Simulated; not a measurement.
## Energy ranking of Hf₅Ge₃ structures

Computed with DFT PBE, scalar-relativistic, plane waves, PAW. Settings: cutoff 420 eV, Γ-centred meshes spaced at most about 0.3 Å⁻¹, and about 0.25 Å⁻¹ or finer for metals (2π included), Gaussian smearing. No spin polarisation.

The zero of energy is the elements' standard structures at the same level; no fitted shifts are applied.

Temperature and zero-point effects are left out. Larger cells and other orderings weren't all tried, so the list isn't exhaustive. For metals, differences of a few meV/atom aren't resolved. Spin–orbit coupling, which can matter for Hf, is left out.

Invented guesses and database cells were relaxed alike, and ends that match in structure were merged. ΔE counts from the first row. Coordination counts Ge atoms around Hf (those within 1.25 times the shortest such distance or 1.15 times the sum of covalent radii, 1.27 where that leaves under three; a plus sign parts nearer from farther groups; a slash parts the counts of unlike sites). The ends were matched against large subsets of the Crystallography Open Database and the Materials Project, so a missing match doesn't prove that a structure is unreported.

```
#                         reached from  type and space group  atoms  Å³/atom  coordination  ΔE (meV/atom)  gap on mesh (eV)       in databases
1             a Materials Project cell    P6_3/mcm (No. 193)     16     19.3        Hf 5/6              0              0.00  Materials Project
2  a cell proposed by chemical analogy      I4/mcm (No. 140)     16     19.1      Hf 4/4+2             47              0.00           no match
3  a cell proposed by chemical analogy      I4/mcm (No. 140)     16     19.2      Hf 5/4+2             50              0.00           no match
```

The lowest: Space group P6_3/mcm (No. 193), hexagonal, a = 7.999 Å, c = 5.560 Å. Hf on a site of symmetry 32 is surrounded by 2 Hf at 2.78 Å, 6 Ge at 2.84 Å and 6 Hf at 3.35 Å; Hf on a site of symmetry m2m is surrounded by 5 Ge at 2.74–2.99 Å and 10 Hf at 3.35–3.49 Å; Ge has 9 Hf at 2.74–2.99 Å and 2 Ge at 3.29 Å. Its energy over the elements is −0.67 eV/atom. It lies below the elements, which doesn't yet make it stable against other compounds or structures. Materials Project cells can be hypothetical, and an observed structure of this formula, if there is one, may be missing.

```
Hf Ge
1.0
     7.99876    0.00000    0.00000
    -3.99938    6.92713    0.00000
     0.00000    0.00000    5.55984
Hf Ge
10 6
Direct
  0.33333 0.66667 0.00000
  0.66667 0.33333 0.50000
  0.66667 0.33333 0.00000
  0.33333 0.66667 0.50000
  0.25169 0.00000 0.25000
  0.25169 0.25169 0.75000
  0.00000 0.74831 0.75000
  0.00000 0.25169 0.25000
  0.74831 0.74831 0.25000
  0.74831 0.00000 0.75000
  0.61027 0.00000 0.25000
  0.61027 0.61027 0.75000
  0.00000 0.38973 0.75000
  0.00000 0.61027 0.25000
  0.38973 0.38973 0.25000
  0.38973 0.00000 0.75000
```

The second: Space group I4/mcm (No. 140), tetragonal, a = 10.614 Å, c = 5.437 Å. Hf on a site of symmetry m is surrounded by 4 Ge at 2.80–2.86 Å, 3 Hf at 3.07–3.19 Å, 2 Ge at 3.13 Å and 6 Hf at 3.40–3.47 Å; Hf on a site of symmetry -42m has 2 Hf at 2.72 Å, 4 Ge at 2.79 Å and 8 Hf at 3.40 Å; around Ge on a site of symmetry 422 lie 2 Ge at 2.72 Å and 8 Hf at 2.80 Å; Ge on a site of symmetry m2m is surrounded by 6 Hf at 2.79–2.86 Å and 4 Hf at 3.13 Å. Counting Ge atoms around Hf, the first has Hf 5/6 and the second has Hf 4/4+2. Cells relaxed within their symmetry can be saddle points.

Space group I4/mcm (No. 140). a = 10.614 Å, b = 10.614 Å, c = 5.437 Å, α = 90.00°, β = 90.00°, γ = 90.00°
```json
{"atom": "Hf", "site": "16k", "symmetry": "m..", "x": "0.7171", "y": "0.5787", "z": "0.0000"}
{"atom": "Hf", "site": "4b", "symmetry": "-42m", "x": "0.0000", "y": "0.5000", "z": "0.7500"}
{"atom": "Ge", "site": "4a", "symmetry": "422", "x": "0.0000", "y": "0.0000", "z": "0.7500"}
{"atom": "Ge", "site": "8h", "symmetry": "m.2m", "x": "0.8374", "y": "0.3374", "z": "0.0000"}
```

Some types were kept out of the candidates beforehand, so the set may lack a known form.
